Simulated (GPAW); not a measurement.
# GaP (F-43m) in GPAW: settings compared, part 2 of 2

GPAW 26.7.0.

## (4) Relaxation of cell and atoms, PBE

Contents of run.py:

```python
from ase.filters import FrechetCellFilter
from ase.io import read, write
from ase.optimize import BFGS
from gpaw import GPAW, PW

atoms = read('GaP.xyz')

calc = GPAW(mode=PW(600),
            xc='PBE',
            kpts={'size': (8, 8, 8), 'gamma': True},
            occupations={'name': 'fermi-dirac', 'width': 0.05},
            nbands=11,
            convergence={'density': 1e-05, 'forces': 0.0001},
            maxiter=150,
            txt='gpaw.txt')
atoms.calc = calc
opt = BFGS(FrechetCellFilter(atoms), trajectory='relax.traj', logfile='-')
done = opt.run(fmax=0.02, steps=60)
calc.write('gs.gpw')
write('result.traj', atoms)
print('Converged:', done)
print('Cell:', atoms.cell.cellpar().round(4))
print('Volume:', round(atoms.get_volume(), 4))
print(atoms.get_scaled_positions().round(5))
```

Contents of GaP.xyz:

```xyz
2
Lattice="0.0000000000 2.7252500000 2.7252500000 2.7252500000 0.0000000000 2.7252500000 2.7252500000 2.7252500000 0.0000000000" Properties=species:S:1:pos:R:3 pbc="T T T"
Ga     0.0000000000      0.0000000000      0.0000000000
P      4.0878750000      4.0878750000      4.0878750000
```

Potentials or basis: GPAW PAW data sets (gpaw-data 1.2.1), pw.

Started as:

```sh
OMP_NUM_THREADS=1 python run.py
```

gpaw.txt:

```text
__  _  _
 | _ |_)|_||  |
 |__||  | ||/\| - 26.7.0

Input parameters:
  mode=PW(ecut=600.0),
  convergence={'density': 1e-05, 'forces': 0.0001},
  kpts=MonkhorstPack(size=(8, 8, 8), gamma=True),
  maxiter=150,
  nbands=11,
  occupations=Occupations(name='fermi-dirac', width=0.05),
  xc=XC(name='PBE')

Diagonalizing LCAO Hamiltonian
Converting LCAO to pw mode

                    P

       Ga

Atoms  # Å, Bohr magnetons
|   | symbol |        x |        y |        z |    initial magnetic moments |
|---|--------|----------|----------|----------|-----------------------------|
| 0 |     Ga | 0.000000 | 0.000000 | 0.000000 | ( 0.0000,  0.0000,  0.0000) |
| 1 |      P | 4.087875 | 4.087875 | 4.087875 | ( 0.0000,  0.0000,  0.0000) |

Unit cell  # Å
| periodic |        x |        y |        z |  lengths |    angles |
|----------|----------|----------|----------|----------|-----------|
|      yes | 0.000000 | 2.725250 | 2.725250 | 3.854086 | 60.000000 |
|      yes | 2.725250 | 0.000000 | 2.725250 | 3.854086 | 60.000000 |
|      yes | 2.725250 | 2.725250 | 0.000000 | 3.854086 | 60.000000 |

Number of symmetries: 24
Symmetry operations  # r_c * U_cc + t_c -> r_c
|    | kind |            matrix            |
|----|------|------------------------------|
|  0 |  E   |  1, 0, 0,  0, 1, 0,  0, 0, 1 |
|  1 |  σ   |  1, 0, 0,  0, 0, 1,  0, 1, 0 |
|  2 |  σ   |  1, 0,-1,  0, 1,-1,  0, 0,-1 |
|  3 |  C3  |  1, 0,-1,  0, 0,-1,  0, 1,-1 |
|  4 |  C3  |  1,-1, 0,  0,-1, 1,  0,-1, 0 |
|  5 |  σ   |  1,-1, 0,  0,-1, 0,  0,-1, 1 |
|  6 |  σ   |  0, 1, 0,  1, 0, 0,  0, 0, 1 |
|  7 |  C3  |  0, 1, 0,  0, 0, 1,  1, 0, 0 |
|  8 |  C2  |  0, 1,-1,  1, 0,-1,  0, 0,-1 |
[... 195 lines left out ...]
Gap: 1.668 eV
Transition (v -> c):
  (s=0, k=0, n=3, [0.00, 0.00, 0.00]) -> (s=0, k=24, n=4, [0.50, 0.50, 0.00])
Direct/indirect transitions are different
Direct gap: 1.895 eV
Transition at: (s=0, k=0, n=3, [0.00, 0.00, 0.00])

Stress tensor  # eV/Ang^3
|         x |         y |         z |
|-----------|-----------|-----------|
| -0.028378 |  0.000000 | -0.000000 |
|  0.000000 | -0.028378 | -0.000000 |
| -0.000000 | -0.000000 | -0.028378 |
[... 11 lines left out ...]
       Ga

[... 267 lines left out ...]
|  4 |  C3  |  1,-1, 0,  0,-1, 1,  0,-1, 0 |
|  5 |  σ   |  1,-1, 0,  0,-1, 0,  0,-1, 1 |
|  6 |  σ   |  0, 1, 0,  1, 0, 0,  0, 0, 1 |
|  7 |  C3  |  0, 1, 0,  0, 0, 1,  1, 0, 0 |
|  8 |  C2  |  0, 1,-1,  1, 0,-1,  0, 0,-1 |
[... 148 lines left out ...]
SCF iterations
|iter     | |      energy | eigst |  dens |force |
|---------|-|-------------|-------|-------|------|
|iter:   1| |   -9.086404 | -1.59 |       |      |
|iter:   2| |   -9.083712 | -4.16 | -1.53 |      |
|iter:   3| |   -9.067249 | -3.12 | -1.57 |      |
|iter:   4| |   -9.066453 | -4.35 | -2.31 |      |
|iter:   5| |   -9.066400c| -5.43 | -2.77 |      |
|iter:   6| |   -9.066399c| -6.10 | -3.24 |      |
|iter:   7| |   -9.066399c| -7.99c| -4.28 |      |
|iter:   8| |   -9.066399c| -8.06c| -4.72 |      |
|iter:   9| |   -9.066399c| -9.30c| -5.75c|      |
|iter:  10| |   -9.066399c|-10.14c| -6.27c|-15.91c|

Converged in 10 steps
Energy contributions relative to reference atoms: (reference = -62187.585188)

Energy contributions:
  Kinetic:          18.518009
  Coulomb:         -16.528624
  Zero:              0.013651
  External:          0.000000
  Xc:              -11.069435
  Entropy:          -0.000000
  Spinorbit:         0.000000
  ----------------------------
  Free energy:      -9.066399
  Extrapolated:     -9.066399
[... 19 lines left out ...]
Gap: 1.490 eV
Transition (v -> c):
  (s=0, k=0, n=3, [0.00, 0.00, 0.00]) -> (s=0, k=0, n=4, [0.00, 0.00, 0.00])
No difference between direct/indirect transitions

Stress tensor  # eV/Ang^3
|         x |         y |         z |
|-----------|-----------|-----------|
| -0.001218 | -0.000000 | -0.000000 |
| -0.000000 | -0.001218 |  0.000000 |
| -0.000000 |  0.000000 | -0.001218 |
[... 11 lines left out ...]
       Ga

Atoms  # Å, Bohr magnetons
|   | symbol |        x |         y |        z |    initial magnetic moments |
|---|--------|----------|-----------|----------|-----------------------------|
| 0 |     Ga | 0.000000 | -0.000000 | 0.000000 | ( 0.0000,  0.0000,  0.0000) |
| 1 |      P | 4.157869 |  4.157869 | 4.157869 | ( 0.0000,  0.0000,  0.0000) |

Unit cell  # Å
| periodic |         x |         y |        z |  lengths |    angles |
|----------|-----------|-----------|----------|----------|-----------|
|      yes | -0.000000 |  2.771913 | 2.771913 | 3.920077 | 60.000000 |
|      yes |  2.771913 | -0.000000 | 2.771913 | 3.920077 | 60.000000 |
|      yes |  2.771913 |  2.771913 | 0.000000 | 3.920077 | 60.000000 |

Number of symmetries: 24
Symmetry operations  # r_c * U_cc + t_c -> r_c
|    | kind |            matrix            |
|----|------|------------------------------|
|  0 |  E   |  1, 0, 0,  0, 1, 0,  0, 0, 1 |
|  1 |  σ   |  1, 0, 0,  0, 0, 1,  0, 1, 0 |
|  2 |  σ   |  1, 0,-1,  0, 1,-1,  0, 0,-1 |
|  3 |  C3  |  1, 0,-1,  0, 0,-1,  0, 1,-1 |
|  4 |  C3  |  1,-1, 0,  0,-1, 1,  0,-1, 0 |
|  5 |  σ   |  1,-1, 0,  0,-1, 0,  0,-1, 1 |
|  6 |  σ   |  0, 1, 0,  1, 0, 0,  0, 0, 1 |
|  7 |  C3  |  0, 1, 0,  0, 0, 1,  1, 0, 0 |
|  8 |  C2  |  0, 1,-1,  1, 0,-1,  0, 0,-1 |
[... 193 lines left out ...]
Gap: 1.470 eV
Transition (v -> c):
  (s=0, k=0, n=3, [0.00, 0.00, 0.00]) -> (s=0, k=0, n=4, [0.00, 0.00, 0.00])
No difference between direct/indirect transitions

Stress tensor  # eV/Ang^3
|         x |         y |         z |
|-----------|-----------|-----------|
| -0.000061 |  0.000000 |  0.000000 |
|  0.000000 | -0.000061 | -0.000000 |
|  0.000000 | -0.000000 | -0.000061 |

Forces  # eV/Ang
|        x |        y |        z |
|----------|----------|----------|
|  0.00000 | -0.00000 | -0.00000 |  # Ga   0
| -0.00000 | -0.00000 | -0.00000 |  # P    1

# Writing to gs.gpw (mode='')
```

stdout:

```text
Step          Energy          fmax
BFGS:    0       -9.037562        0.574386
BFGS:    1       -9.049959        0.428926
BFGS:    2       -9.066399        0.025878
BFGS:    3       -9.066471        0.001299
Converged: True
Cell: [ 3.9201  3.9201  3.9201 60.     60.     60.    ]
Volume: 42.596
[[0.   0.   0.  ]
 [0.75 0.75 0.75]]
```

What came out:

```
Free energy                            : -9.0665 eV
Relaxed volume                         : 21.30 Å³/atom
Relaxed cell                           : a = 3.920 Å, b = 3.920 Å, c = 3.920 Å, α = 60.00°, β = 60.00°, γ = 60.00°
Space group after relaxing (to 0.05 Å) : F-43m (No. 216)
Energy gained by relaxing              : 14.5 meV/atom
Ionic steps                            : 4
Pressure after relaxing                : 0.0 GPa
Band gap on the k mesh                 : 1.47 eV, direct
```

Step by step:
| step | energy change (eV) | largest force (eV/Å) | pressure (GPa) | volume (Å³) |
| --- | --- | --- | --- | --- |
| 1 | 0.0000 | 0.0000 | 4.55 | 40.48 |
| 2 | -0.0124 | 0.0000 | 3.35 | 40.98 |
| 3 | -0.0288 | 0.0000 | 0.20 | 42.50 |
| 4 | -0.0289 | 0.0000 | 0.01 | 42.60 |

Final structure:
```
Ga P
1.0
     0.00000    2.77191    2.77191
     2.77191    0.00000    2.77191
     2.77191    2.77191    0.00000
Ga P
1 1
Direct
  0.00000 0.00000 0.00000
  0.75000 0.75000 0.75000
```

Levels at points of the mesh, in eV from the valence-band top:
| k point | band 1 | band 2 | band 3 | band 4 | band 5 | band 6 | band 7 |
| --- | --- | --- | --- | --- | --- | --- | --- |
| (0.00, 0.00, 0.00) | -12.09 | 0.00 | 0.00 | 0.00 | 1.47 | 3.93 | 3.93 |
| (0.50, 0.50, 0.00) | -9.50 | -6.49 | -2.49 | -2.49 | 1.77 | 1.89 | 10.25 |
| (0.50, 0.50, 0.50) | -10.31 | -6.32 | -1.04 | -1.04 | 1.56 | 4.76 | 4.76 |

Caveat: the data sets keep Ga 3d, Li 1s and Be 1s frozen, and some such compounds lay over 1.5 % in volume off other programs; the real-space grid changes only in steps as the cell moves.

## (5) Relaxation of cell and atoms, PBEsol

Edit run.py of step 4 so:

```diff
@@ -1,10 +1,19 @@
+from ase import Atoms
 from ase.filters import FrechetCellFilter
-from ase.io import read, write
+from ase.io import write
 from ase.optimize import BFGS
-from gpaw import GPAW, PW
+from gpaw import GPAW, PW, setup_paths
 
-atoms = read('GaP.xyz')
+setup_paths.insert(0, '.')
+
+atoms = Atoms(['Ga', 'P'],
+              cell=[[0.0, 2.72525, 2.72525],
+                    [2.72525, 0.0, 2.72525],
+                    [2.72525, 2.72525, 0.0]],
+              scaled_positions=[[0.0, 0.0, 0.0],
+                                [0.75, 0.75, 0.75]],
+              pbc=True)
 
 calc = GPAW(mode=PW(600),
-            xc='PBE',
+            xc='PBEsol',
             kpts={'size': (8, 8, 8), 'gamma': True},
```

Potentials or basis: PAW data sets generated in the run's folder for this functional, pw.

Started as:

```sh
gpaw-setup -f PBEsol Ga P
OMP_NUM_THREADS=1 python run.py
```

It converged, with:

```yaml
Free_energy: -9.8278 eV
Relaxed_volume: 20.58 Å³/atom
Relaxed_cell: a = 3.876 Å, b = 3.876 Å, c = 3.876 Å, α = 60.00°, β = 60.00°, γ = 60.00°
Space_group_after_relaxing_to_0.05_Å: F-43m (No. 216)
Energy_gained_by_relaxing: 1.7 meV/atom
Ionic_steps: 3
Pressure_after_relaxing: 0.0 GPa
Band_gap_on_the_k_mesh: 1.56 eV, indirect (least direct gap 1.67 eV)
```

The path:
| step | energy change (eV) | largest force (eV/Å) | pressure (GPa) | volume (Å³) |
| --- | --- | --- | --- | --- |
| 1 | 0.0000 | 0.0000 | 1.54 | 40.48 |
| 2 | -0.0014 | 0.0000 | 1.15 | 40.65 |
| 3 | -0.0034 | 0.0000 | 0.02 | 41.16 |

Final structure:
```
Ga P
1.0
     0.00000    2.74050    2.74050
     2.74050    0.00000    2.74050
     2.74050    2.74050    0.00000
Ga P
1 1
Direct
  0.00000 0.00000 0.00000
  0.75000 0.75000 0.75000
```

Levels at points of the mesh, in eV from the valence-band top:
| k point | band 2 | band 3 | band 4 | band 5 | band 6 | band 7 |
| --- | --- | --- | --- | --- | --- | --- |
| (0.00, 0.00, 0.00) | 0.00 | 0.00 | 0.00 | 1.67 | 3.87 | 3.87 |
| (0.50, 0.50, 0.00) | -6.69 | -2.64 | -2.64 | 1.56 | 1.76 | 10.45 |
| (0.50, 0.50, 0.50) | -6.56 | -1.10 | -1.10 | 1.58 | 4.68 | 4.68 |

Caveat: the data sets keep Ga 3d, Li 1s and Be 1s frozen, and some such compounds lay over 1.5 % in volume off other programs; the real-space grid changes only in steps as the cell moves.

## (6) Summary

```tsv
task	level	potentials or basis	cell	gap on the mesh (eV)	pressure (GPa)	relaxed volume (Å³/atom)
relaxation of the atoms	PBE	GPAW PAW data sets (gpaw-data 1.2.1), pw	atoms relaxed from: strain = -0.01	1.56	-	-
relaxation of cell and atoms	LDA	the program's PAW data sets (release 1.2.1) made for this functional, pw	relaxed	1.50	0.0	20.07
relaxation of cell and atoms	PBE	GPAW PAW data sets (gpaw-data 1.2.1), pw	relaxed	1.47	0.0	21.30
relaxation of cell and atoms	PBEsol	PAW data sets generated in the run's folder for this functional, pw	relaxed	1.56	0.0	20.58
```

Alike in all rows: no spin polarisation; k mesh 8 × 8 × 8; cutoff (eV) 600; smearing fermi-dirac 0.05 eV.

Caveats: the data sets keep Ga 3d, Li 1s and Be 1s frozen, and some such compounds lay over 1.5 % in volume off other programs; the real-space grid changes only in steps as the cell moves; the density grid can change from cell to cell, which puts small steps into energies and stress (some runs); the relaxation stopped at its first step, so nothing moved (some runs).

Total energies depend on the potentials used, so only differences within one code and one set of settings carry meaning.
